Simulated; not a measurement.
A sound run on MnSe (Fm-3m), total moment held at 5.69 μB (DFT, PBE, PAW with the program's default frozen-core files, scalar-relativistic):

```yaml
crystal:
  lattice:
    - [0.0, 2.72, 2.72]
    - [2.72, 0.0, 2.72]
    - [2.72, 2.72, 0.0]
  atoms:
    - { symbol: Mn, position: [0.0, 0.0, 0.0], spin: 5.69 }
    - { symbol: Se, position: [0.5, 0.5, 0.5] }
magnetization:
  spin_polarized: true
  initial_magnetization: 5.69
  spin_locking: { lock_magnetization: hard }
kpoints:
  mp_grid: { grid: [11, 11, 11] }
scf:
  occupations: { method: fermi_dirac, width: 0.03 }
  lower_state_search: "off"
hamiltonian:
  xc: pbe
  pseudopotentials: { kind: paw }
output:
  forces: true
  stress: true
  eigenvalues: true
```

It converged in 10 iterations. Site moments (μB): Mn1 4.59, Se2 0.44. Cell moment 5.69 μB. Pressure 8.41 GPa.

The input is then changed, output keys apart:

```diff
+accuracy: high
```

Q: How does the run end?

A: Self-consistency was reached. Free energy -9367.0659 eV against -9367.0659 eV, cell moment 5.69 μB, pressure 8.41 GPa. The change did no harm here: the energy is that of the sound run to 1 meV per atom.
```
Warning: output.stress: scf.convergence.dr2_threshold = 1e-7 eV (the SCF's general default) is looser than the 2e-10 eV advised for a printed stress (1e-10 eV for each atom of the cell: 2). What an SCF threshold leaves in a stress goes as its square root, and in the free energy as the threshold itself, and one threshold admits the most on a small cell: of the crystals measured, under no hybrid fun …
Engine: dft
Pseudopotentials: kind: paw
Pseudopotential: Mn, paw, valence charge 15, recommended cutoff 420 eV (normal), Mn.paw
Pseudopotential: Se, paw, valence charge 16, recommended cutoff 420 eV (normal), Se.paw
Functional definition: PBE
  parameter kappa = 0.804
  parameter beta = 0.06672455060314922
  exchange = pbe_x(kappa = kappa, mu = beta*pi^2/3)
  correlation = pbe_c(beta = beta)
Crystal: 2 atoms, lattice volume = 40.247 Å³
Basis set: ecut = 420 eV, 749 PW (Γ), exchange–correlation on 60×60×60 points (8 copies of the dense FFT grid, shifted against one another)
Bands: 23, of which v1, the nominal top of the filled ones, is band 16 counted from 1 (15 counted from 0)
Symmetry: 48 space group operations
Space group: Fm-3m (ITA 225), of the structure as read, at distance tolerance 3.4e-5 Å
Magnetic group: BNS 225.116 (UNI 1618), of the structure as read, at distance tolerance 3.4e-5 Å
k-points: 56 of 1331
Non-local potential: Mn, projectors of the file, l = 0: 3, l = 1: 2, l = 2: 3, l = 3: 1
[...]
  E_ewald      = -3611.016093
  E_smearing   = -0.004080  (= −TS)
  E_closure    = 0.000000  (closes the sum)
  Σ components = -9367.065941   (vs F -9367.065941, Δ=0.00e0)
--- Forces (eV/Å), atoms counted from 1 ---
  atom   1  Mn    -0.00000000     0.00000000     0.00000000
  atom   2  Se    -0.00000000     0.00000000    -0.00000000
  max |Σ_I F_I| component: 2.33e-30 eV/Å
--- Stress (GPa, compression-positive) ---
        8.408468       0.000000      -0.000000
        0.000000       8.408468      -0.000000
        0.000000      -0.000000       8.408468
  P = ⅓ Tr σ = 8.4085 GPa (84.085 kbar)
--- Band table (eV; the first three rows and the last of 112) ---
  k-point 0 ↑: bands = ["-71.0230", "-39.7676", "-39.7676", "-39.7676", "-36.9378", "-36.9378", "-36.9310", "-36.9310", "-36.9310", "-3.6323", "7.5766", "7.5766", "7.5766", "7.6620", "7.6620", "9.4191", "9.4191", "9.4191", "11.9915", "19.2600", "19.2600", "19.2600", "20.5330"]
  k-point 1 ↑: bands = ["-71.0230", "-39.7680", "-39.7677", "-39.7677", "-36.9377", "-36.9377", "-36.9309", "-36.9309", "-36.9309", "-3.5586", "7.4404", "7.4610", "7.4610", "7.6221", "7.6221", "8.8454", "9.6373", "9.6373", "12.6798", "18.4235", "19.1854", "19.1854", "20.5500"]
  k-point 2 ↑: bands = ["-71.0229", "-39.7690", "-39.7680", "-39.7680", "-36.9375", "-36.9375", "-36.9309", "-36.9308", "-36.9308", "-3.3494", "6.7576", "7.0940", "7.0940", "7.6984", "7.6984", "8.2962", "10.1040", "10.1040", "13.7071", "17.6330", "18.4017", "18.4017", "20.4783"]
  k-point 55 ↓: bands = ["-66.1583", "-36.8581", "-36.8576", "-36.8554", "-36.8553", "-36.8550", "-34.9909", "-34.9906", "-34.9882", "-1.7179", "6.6934", "6.7566", "7.6043", "12.0352", "12.2977", "12.3794", "12.5741", "12.6005", "16.4341", "18.2190", "19.2183", "19.3115", "24.4878"]
```

Time and hardware: of two timed runs behind this (inputs of 2 atoms), the shorter took 5.7 s of wall time and the longer 7.4 s, on one thread of Arm Neoverse V2. Launch command: `dft run input.yaml --threads 1 --pin off --max-ram 3072MiB --backend cpu --events-out ev --progress --plain --runs-dir out`. The hosts were shared, and the program was a development build.
